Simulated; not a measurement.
**How the vibrations of Ag change with volume**

Computed with DFT PBE, scalar-relativistic, plane waves, PAW. Cutoff 420 eV, 20×20×20 k-points (Γ-centred), Fermi-Dirac smearing of 0.15 eV. No spin polarisation. Phonons by linear response, acoustic sum rule imposed.

Equilibrium structure at this level:
```
CELL_PARAMETERS angstrom
-1.65074 1.65074 1.65074
1.65074 -1.65074 1.65074
1.65074 1.65074 -1.65074
ATOMIC_POSITIONS crystal
Ag 0.00000 0.00000 0.00000
```

In a metal, frequencies depend on the k mesh and the smearing, soft modes most. Some empty bands missed the eigensolver's threshold.

Cells at 0.98 and 1.02 times the equilibrium volume were relaxed in shape and atoms as far as symmetry leaves them free; γ = −d ln ν / d ln V, modes matched by rank. Linear response on a 2×2×2 q mesh; q in fractions of the reciprocal vectors.

**Question.** Give the frequencies (cm⁻¹) at the three volumes and the mode Grüneisen parameters.

**Answer.**
| q | 0.98 V | V | 1.02 V | γ | degeneracy |
| --- | --- | --- | --- | --- | --- |
| 0.00 0.00 -0.50 | 24i | 25i | 25i | – | 1 |
| 0.00 0.00 -0.50 | 109 | 104 | 99 | 2.19 | 1 |
| 0.00 0.00 -0.50 | 167 | 158 | 149 | 2.75 | 1 |
| -0.50 -0.50 -0.50 | 155 | 147 | 140 | 2.47 | 3 |

i marks imaginary modes: the cell is unstable against these displacements at all three volumes, and γ isn't given for them.

**Question.** What pressures hold the two strained cells, and what bulk modulus follows?

**Answer.** 1.89 GPa at 0.98 V and -1.65 GPa at 1.02 V, so B = −dP/d ln V ≈ 89 GPa.

This bcc form isn't the element's structure at ambient conditions.

Cost: 6 runs of about 4.1 core-minutes in all, on Arm Neoverse V2 (shared hosts).